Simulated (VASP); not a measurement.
# TlBr (Pm-3m) in VASP: a series of runs, part 2 of 2

VASP 6.6.1.

## 3. Electric field gradients, PBE (z stretched by -2 % at fixed volume, crystal datasets)

Input file INCAR:

```
SYSTEM = TlBr
  ALGO = Fast
  EDIFF = 1E-8
  ENCUT = 520
  GGA = PE
  ISIF = 2
  ISMEAR = -1
  LASPH = .True.
  LCHARG = .False.
  LEFG = .True.
  LREAL = .False.
  LWAVE = .False.
  NBANDS = 17
  NELM = 100
  PREC = Accurate
  SIGMA = 0.01
```

Input file KPOINTS:

```
k-points
0
Gamma
  6 6 6
  0 0 0
```

Input file POSCAR:

```
TlBr
1.0
    4.0103056021      0.0000000000      0.0000000000
    0.0000000000      4.0103056021      0.0000000000
    0.0000000000      0.0000000000      3.8906000000
Tl Br
1 1
Direct
    0.0000000000      0.0000000000      0.0000000000
    0.5000000000      0.5000000000      0.5000000000
```

Potentials or basis: VASP PAW PBE potentials, release 64 (Tl_d, Br).

Launch:

```bash
cat potpaw_PBE.64/Tl_d/POTCAR potpaw_PBE.64/Br/POTCAR > POTCAR
mpirun -np 1 vasp_std > vasp.out
```

OUTCAR:

```text
SYSTEM = TlBr
   EDIFF = 1E-8
   ENCUT = 520
   GGA = PE
   ISIF = 2
   ISMEAR = -1
   LASPH = .True.
   LREAL = .False.
   NELM = 100
   PREC = Accurate

 ion  position               nearest neighbor table
   1  0.000  0.000  0.000-   2 3.44   2 3.44   2 3.44   2 3.44   2 3.44   2 3.44   2 3.44   2 3.44

   2  0.500  0.500  0.500-   1 3.44   1 3.44   1 3.44   1 3.44   1 3.44   1 3.44   1 3.44   1 3.44

  LATTYP: Found a simple tetragonal cell.
 ALAT       =     4.0103056021
 C/A-ratio  =     0.9701505037

  Lattice vectors:

 A1 = (   4.0103056021,   0.0000000000,   0.0000000000)
 A2 = (   0.0000000000,   4.0103056021,   0.0000000000)
 A3 = (   0.0000000000,   0.0000000000,   3.8906000000)

Analysis of symmetry for initial positions (statically):
=====================================================================
 Subroutine PRICEL returns:
 Original cell was already a primitive cell.

 Routine SETGRP: Setting up the symmetry group for a
 simple tetragonal supercell.

 Subroutine GETGRP returns: Found 16 space group operations
 (whereof 16 operations were pure point group operations)
 out of a pool of 16 trial point group operations.

The static configuration has the point symmetry D_4h.

Analysis of symmetry for dynamics (positions and initial velocities):
=====================================================================
 Subroutine PRICEL returns:
 Original cell was already a primitive cell.

 Routine SETGRP: Setting up the symmetry group for a
 simple tetragonal supercell.

 Subroutine GETGRP returns: Found 16 space group operations
 (whereof 16 operations were pure point group operations)
 out of a pool of 16 trial point group operations.

The dynamic configuration has the point symmetry D_4h.

 Subroutine INISYM returns: Found 16 space group operations
 (whereof 16 operations are pure point group operations),
 and found     1 'primitive' translations

----------------------------------------------------------------------------------------

                                     Primitive cell

  volume of cell :      62.5708

  direct lattice vectors                    reciprocal lattice vectors
     4.010305602  0.000000000  0.000000000     0.249357555  0.000000000  0.000000000
     0.000000000  4.010305602  0.000000000     0.000000000  0.249357555  0.000000000
     0.000000000  0.000000000  3.890600000     0.000000000  0.000000000  0.257029764

  length of vectors
     4.010305602  4.010305602  3.890600000     0.249357555  0.249357555  0.257029764

  position of ions in fractional coordinates (direct lattice)
     0.000000000  0.000000000  0.000000000
     0.500000000  0.500000000  0.500000000

  ion indices of the primitive-cell ions
   primitive index   ion index
                 1           1
                 2           2

----------------------------------------------------------------------------------------

 KPOINTS: k-points

Automatic generation of k-mesh.
 Grid dimensions read from file:
 generate k-points for:    6    6    6

 Generating k-lattice:

[... 72 lines left out ...]
   NELECT =      20.0000    total number of electrons
   NUPDOWN=      -1.0000    fix difference up-down
   EMIN   =  10.00;   EMAX   =-10.00  energy-range for DOS
   EFERMI =   0.00;   METHOD = LEGACY
   ISMEAR =    -1;   SIGMA  =   0.01  broadening in eV -4-tet -1-fermi 0-gaus
   EFERMI_NEDOS =   21; number of points for ismear=-14 and -15
   IALGO  =     68    algorithm
   IMIX   =      4    mixing-type and parameters
     AMIX     =   0.40;   BMIX     =  1.00
     AMIX_MAG =   1.60;   BMIX_MAG =  1.00
  volume/ion in A,a.u.               =      31.29       211.12
  Fermi-wavevector in a.u.,A,eV,Ry     =   1.119337  2.115241 17.046958  1.252916
  Thomas-Fermi vector in A             =   2.255976
   LORBIT       =      0    0 simple, 1 ext, 2 COOP (PROOUT), +10 PAW based schemes
   GGA     = PE    functional components
   LHFCALC =     F    Hartree Fock is set to
   AEXX    =    0.0000 exact exchange contribution
   IVDW    =     0    specifies the selected vdW correction
   LEPSILON=     F    determine dielectric tensor
   LRPA    =     F    only Hartree local field effects (RPA)
 non-spin polarized calculation
 RMM-DIIS sequential band-by-band and
  energy-cutoff  :      520.00
  volume of cell :       62.57
 maximum number of plane-waves:      1711
 NGX is ok and might be reduce to    30
   NGX = 15   NGY = 15   NGZ = 15

 number of electron      20.0000002 magnetization

 Free energy of the ion-electron system (eV)
  ---------------------------------------------------
  ext. energy  EPLUGINS =         0.00000000
  ---------------------------------------------------
  free energy    TOTEN  =        -5.52511832 eV

  energy without entropy =       -5.52511832  energy(sigma->0) =       -5.52511832

 E-fermi :   2.7175     XC(G=0):  -9.0052

 val. band max:        2.4863453958   @ k =   0.5000   0.0000   0.0000
 cond. band min:       4.1833819245   @ k =   0.0000   0.0000   0.5000
 fundamental gap:      1.6970365287
 Fermi energy:         2.7175392212

 k-point     1 :       0.0000    0.0000    0.0000
  band No.  band energies     occupation
      1     -11.3141      2.00000
      2      -7.6770      2.00000
      3      -7.6439      2.00000
      4      -7.4786      2.00000
      5      -7.4786      2.00000
      6      -7.4781      2.00000
[... 457 lines left out ...]
      4      -7.5195      2.00000
      5      -7.5034      2.00000
      6      -7.4600      2.00000
[... 9 lines left out ...]
     16      13.2926      0.00000
     17      13.9668      0.00000

 [... further k-points ...]

------------------------ aborting loop because EDIFF is reached ----------------------------------------

  FORCE on cell =-STRESS in cart. coord.  units (eV):
  Direction    XX          YY          ZZ          XY          YZ          ZX
  --------------------------------------------------------------------------------------
  -------------------------------------------------------------------------------------
  Total        0.4450867      0.4450867      0.7491545      0.0000000     -0.0000000      0.0000000
  in kB       11.3968200     11.3968200     19.1827318      0.0000000     -0.0000000      0.0000000
  external PRESSURE =      13.9921239 kB  Pullay stress =       0.0000000 kB

 VOLUME and BASIS-vectors are now :
 -----------------------------------------------------------------------------
  energy-cutoff  :      520.00
  volume of cell :       62.57
      direct lattice vectors                 reciprocal lattice vectors
     4.010305602  0.000000000  0.000000000     0.249357555  0.000000000  0.000000000
     0.000000000  4.010305602  0.000000000     0.000000000  0.249357555  0.000000000
     0.000000000  0.000000000  3.890600000     0.000000000  0.000000000  0.257029764

 POSITION                                       TOTAL-FORCE (eV/Angst)
 -----------------------------------------------------------------------------------
      0.00000      0.00000      0.00000         0.000000      0.000000      0.000000
      2.00515      2.00515      1.94530         0.000000      0.000000      0.000000
 -----------------------------------------------------------------------------------
    total drift:                                0.000000     -0.000000     -0.000000

  FREE ENERGIE OF THE ION-ELECTRON SYSTEM (eV)
  ---------------------------------------------------
  free  energy   TOTEN  =        -5.5251183225 eV

  energy  without entropy=       -5.5251183225  energy(sigma->0) =       -5.52511832

 Electric field gradients (V/A^2)
---------------------------------------------------------------------
 ion       V_xx      V_yy      V_zz      V_xy      V_xz      V_yz
---------------------------------------------------------------------
   1      -1.464    -1.464     2.928     0.000     0.000     0.000
   2       8.493     8.493   -16.986    -0.000     0.000    -0.000
---------------------------------------------------------------------

 Electric field gradients after diagonalization (V/A^2)
 (convention: |V_zz| > |V_xx| > |V_yy|)
----------------------------------------------------------------------
 ion       V_xx      V_yy      V_zz     asymmetry (V_yy - V_xx)/ V_zz
----------------------------------------------------------------------
   1      -1.464    -1.464     2.928       0.000
   2       8.493     8.493   -16.986       0.000
----------------------------------------------------------------------

           NMR quadrupolar parameters

 Cq : quadrupolar parameter    Cq=e*Q*V_zz/h
 eta: asymmetry parameters     (V_yy - V_xx)/ V_zz
 Q  : nuclear electric quadrupole moment in mb (millibarn)
----------------------------------------------------------------------
 ion       Cq(MHz)       eta       Q (mb)
----------------------------------------------------------------------
   1       0.007       0.000       1.000
   2      -0.041       0.000       1.000
----------------------------------------------------------------------
```

OSZICAR:

```text
N       E                     dE             d eps       ncg     rms          rms(c)
DAV:   1     0.959439723163E+02    0.95944E+02   -0.97714E+03  1392   0.102E+03
DAV:   2    -0.230110382298E+01   -0.98245E+02   -0.95239E+02  1708   0.224E+02
DAV:   3    -0.576837635683E+01   -0.34673E+01   -0.34586E+01  1543   0.364E+01
DAV:   4    -0.578824996787E+01   -0.19874E-01   -0.19871E-01  1787   0.328E+00
DAV:   5    -0.578845208243E+01   -0.20211E-03   -0.20211E-03  1653   0.321E-01    0.282E+00
RMM:   6    -0.555028367707E+01    0.23817E+00   -0.20540E-01  1382   0.181E+00    0.166E+00
RMM:   7    -0.552576088033E+01    0.24523E-01   -0.76583E-02  1428   0.103E+00    0.869E-01
RMM:   8    -0.552621322712E+01   -0.45235E-03   -0.12957E-02  1467   0.753E-01    0.229E-01
RMM:   9    -0.552505190230E+01    0.11613E-02   -0.16569E-03  1558   0.226E-01    0.916E-02
RMM:  10    -0.552510226102E+01   -0.50359E-04   -0.27321E-04  1562   0.899E-02    0.145E-02
RMM:  11    -0.552511718049E+01   -0.14919E-04   -0.24859E-05  1562   0.323E-02    0.487E-03
RMM:  12    -0.552511830096E+01   -0.11205E-05   -0.62626E-06  1593   0.134E-02    0.335E-03
RMM:  13    -0.552511835209E+01   -0.51130E-07   -0.69832E-07  1577   0.521E-03    0.295E-03
RMM:  14    -0.552511832676E+01    0.25321E-07   -0.22634E-07  1567   0.283E-03    0.361E-04
RMM:  15    -0.552511832252E+01    0.42414E-08   -0.46857E-08  1381   0.128E-03
   1 F= -.55251183E+01 E0= -.55251183E+01  d E =-.406834E-12
```

stdout:

```text
POSCAR found type information on POSCAR TlBr
 POSCAR found :  2 types and       2 ions
 scaLAPACK will be used
 LDA part: xc-table for (Slater+PW92), standard interpolation
 POSCAR, INCAR and KPOINTS ok, starting setup
 FFT: planning ... GRIDC
 FFT: planning ... GRID_SOFT
 FFT: planning ... GRID
 WAVECAR not read
 entering main loop
ion   1

ion   2
```

Run time: 24 s. Hardware: 1 thread of Intel Xeon Platinum 8488C (Sapphire Rapids), shared host; peak memory 0.18 GiB.

What came out:

| Quantity | Value |
| --- | --- |
| Free energy | -5.5251 eV |
| Pressure | 1.4 GPa |
| Band gap on the k mesh | 1.70 eV, indirect (least direct gap 1.78 eV) |

Stress tensor (GPa, compression positive):
```
1.14 0.00 0.00
0.00 1.14 0.00
0.00 0.00 1.92
```

Electric field gradients, principal values (V/Å²):
```csv
atom,Vxx,Vyy,Vzz
1 Tl,-1.464,-1.464,2.928
2 Br,8.493,8.493,-16.986
```

Caveat: spin-orbit coupling is left out, which as a rule narrows the gap of such compounds by several tenths of an eV. A k mesh can miss the band edges.

## 4. Electric field gradients, PBE (z stretched by -2 % at fixed volume, PAW files)

Input file INCAR:

```
ALGO = Normal ; EDIFF = 1E-8
ENCUT = 520 ; GGA = PE
ISIF = 2 ; ISMEAR = -1
LASPH = T ; LCHARG = F
LEFG = T ; LREAL = F
LWAVE = F ; NBANDS = 17
NELM = 80 ; PREC = Accurate
SIGMA = 0.01
```

Input file KPOINTS:

```
k-points
0
Gamma
  6 6 6
```

POSCAR is that of step 3.

Potentials or basis: VASP PAW PBE potentials, release 64 (Tl_d, Br).

Launch:

```bash
cat potpaw_PBE.64/Tl_d/POTCAR potpaw_PBE.64/Br/POTCAR > POTCAR
mpirun -np 1 vasp_std > vasp.out
```

OUTCAR:

```text
EDIFF = 1E-8
   ENCUT = 520
   GGA = PE
   ISIF = 2
   ISMEAR = -1
   LASPH = T
   LREAL = F
   NELM = 80
   PREC = Accurate

 ion  position               nearest neighbor table
   1  0.000  0.000  0.000-   2 3.44   2 3.44   2 3.44   2 3.44   2 3.44   2 3.44   2 3.44   2 3.44

   2  0.500  0.500  0.500-   1 3.44   1 3.44   1 3.44   1 3.44   1 3.44   1 3.44   1 3.44   1 3.44

  LATTYP: Found a simple tetragonal cell.
 ALAT       =     4.0103056021
 C/A-ratio  =     0.9701505037

  Lattice vectors:

 A1 = (   4.0103056021,   0.0000000000,   0.0000000000)
 A2 = (   0.0000000000,   4.0103056021,   0.0000000000)
[... 694 lines left out ...]
  free  energy   TOTEN  =        -5.5251183241 eV

  energy  without entropy=       -5.5251183241  energy(sigma->0) =       -5.52511832

 Electric field gradients (V/A^2)
---------------------------------------------------------------------
 ion       V_xx      V_yy      V_zz      V_xy      V_xz      V_yz
---------------------------------------------------------------------
   1      -1.464    -1.464     2.928     0.000    -0.000     0.000
   2       8.493     8.493   -16.985    -0.000    -0.000     0.000
---------------------------------------------------------------------

 Electric field gradients after diagonalization (V/A^2)
 (convention: |V_zz| > |V_xx| > |V_yy|)
----------------------------------------------------------------------
 ion       V_xx      V_yy      V_zz     asymmetry (V_yy - V_xx)/ V_zz
----------------------------------------------------------------------
   1      -1.464    -1.464     2.928       0.000
   2       8.493     8.493   -16.985       0.000
----------------------------------------------------------------------

           NMR quadrupolar parameters

 Cq : quadrupolar parameter    Cq=e*Q*V_zz/h
 eta: asymmetry parameters     (V_yy - V_xx)/ V_zz
 Q  : nuclear electric quadrupole moment in mb (millibarn)
----------------------------------------------------------------------
 ion       Cq(MHz)       eta       Q (mb)
----------------------------------------------------------------------
   1       0.007       0.000       1.000
   2      -0.041       0.000       1.000
----------------------------------------------------------------------
```

OSZICAR:

```text
N       E                     dE             d eps       ncg     rms          rms(c)
DAV:   1     0.959439723163E+02    0.95944E+02   -0.97714E+03  1392   0.102E+03
DAV:   2    -0.230110382298E+01   -0.98245E+02   -0.95239E+02  1708   0.224E+02
DAV:   3    -0.576837635683E+01   -0.34673E+01   -0.34586E+01  1543   0.364E+01
DAV:   4    -0.578824996787E+01   -0.19874E-01   -0.19871E-01  1787   0.328E+00
DAV:   5    -0.578845208243E+01   -0.20211E-03   -0.20211E-03  1653   0.321E-01    0.282E+00
DAV:   6    -0.554933159301E+01    0.23912E+00   -0.36329E-01  1449   0.298E+00    0.165E+00
DAV:   7    -0.552464714897E+01    0.24684E-01   -0.11880E-01  1510   0.149E+00    0.873E-01
DAV:   8    -0.552529722966E+01   -0.65008E-03   -0.16106E-02  1562   0.809E-01    0.174E-01
DAV:   9    -0.552499458533E+01    0.30264E-03   -0.12343E-03  1521   0.191E-01    0.727E-02
DAV:  10    -0.552511758176E+01   -0.12300E-03   -0.27253E-04  1512   0.842E-02    0.206E-02
DAV:  11    -0.552511788586E+01   -0.30410E-06   -0.26551E-05  1660   0.343E-02    0.661E-03
DAV:  12    -0.552511826114E+01   -0.37528E-06   -0.27608E-06  1482   0.815E-03    0.253E-03
DAV:  13    -0.552511828587E+01   -0.24735E-07   -0.19609E-07  1730   0.262E-03    0.895E-04
DAV:  14    -0.552511830786E+01   -0.21982E-07   -0.27380E-08  1514   0.890E-04    0.195E-04
DAV:  15    -0.552511832138E+01   -0.13522E-07   -0.10580E-09   843   0.161E-04    0.122E-04
DAV:  16    -0.552511832411E+01   -0.27296E-08   -0.19043E-10   824   0.843E-05
   1 F= -.55251183E+01 E0= -.55251183E+01  d E =-.266534E-14
```

stdout:

```text
POSCAR found type information on POSCAR TlBr
 POSCAR found :  2 types and       2 ions
 scaLAPACK will be used
 LDA part: xc-table for (Slater+PW92), standard interpolation
 POSCAR, INCAR and KPOINTS ok, starting setup
 FFT: planning ... GRIDC
 FFT: planning ... GRID_SOFT
 FFT: planning ... GRID
 WAVECAR not read
 entering main loop
ion   1

ion   2
```

Wall time 22 s (1 thread of Intel Xeon Platinum 8488C (Sapphire Rapids), shared host); peak memory 0.19 GiB.

What came out:

| Item | Value |
| --- | --- |
| Free energy | -5.5251 eV |
| Pressure | 1.4 GPa |
| Band gap on the k mesh | 1.70 eV, indirect (least direct gap 1.78 eV) |

Stress tensor (GPa, compression positive):
```
1.14 0.00 0.00
0.00 1.14 0.00
0.00 0.00 1.92
```

Electric field gradients, principal values (V/Å²):
```tsv
atom	Vxx	Vyy	Vzz
1 Tl	-1.464	-1.464	2.928
2 Br	8.493	8.493	-16.985
```

Caveat: spin-orbit coupling is left out, which as a rule narrows the gap of such compounds by several tenths of an eV. A k mesh can miss the band edges.

## 5. Summary

```tsv
cell	gap on the mesh (eV)	pressure (GPa)
z stretched by +1 % at fixed volume, PAW files	1.78	1.4
z stretched by -2 % at fixed volume, crystal datasets	1.70	1.4
z stretched by -2 % at fixed volume, PAW files	1.70	1.4
```

Alike in all rows: task electric field gradients; level PBE; potentials or basis VASP PAW PBE potentials, release 64 (Tl_d, Br); no spin polarisation; k mesh 6 × 6 × 6; cutoff (eV) 520; smearing fermi-dirac 0.01 eV.

Caveats: spin-orbit coupling is left out, which as a rule narrows the gap of such compounds by several tenths of an eV.

Absolute energies hang on the potentials; compare differences alone.
